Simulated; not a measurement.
The system is Cu3Sn.

```
CELL_PARAMETERS angstrom
0.00000 3.08303 3.08303
3.08303 0.00000 3.08303
3.08303 3.08303 0.00000
ATOMIC_POSITIONS crystal
Sn 0.00000 0.00000 0.00000
Cu 0.25000 0.25000 0.25000
Cu 0.75000 0.75000 0.75000
Cu 0.50000 0.50000 0.50000
```

The cell comes from a database or a generator and needn't be the stable form of this composition.

Base run:

* Program: an electronic-structure code
* Functional: PBE
* Potentials or basis: built-in PAW
* Cutoff: 420 eV (not typed: the program's choice for these potentials)
* k mesh: 8 × 8 × 8
* Occupations: gaussian, width 0.1 eV
* Spin: no spin polarisation

Its results: band gap on the k mesh none (metal or under the smearing width); pressure 0.2 GPa.

**Question.** The run is repeated on the same cell with these changes: functional from PBE to RPBE; occupations from gaussian, width 0.1 eV to gaussian, width 0.05 eV. What comes out?

**Answer.** Band gap on the k mesh none (metal or under the smearing width); pressure 3.9 GPa.

Caveats: the PAW data sets come from PBE, with cores solved anew for the run's functional, which leaves a small shift of forces and pressure (some runs).

Wall-clock times with 4 atoms in the input: RPBE single point, 2.8 s; PBE single point, 3.2 s. They ran on 2 threads of Arm Neoverse V1. The times give a sense of scale, and aren't a controlled comparison. The hosts were shared with other jobs. The program was a development build.
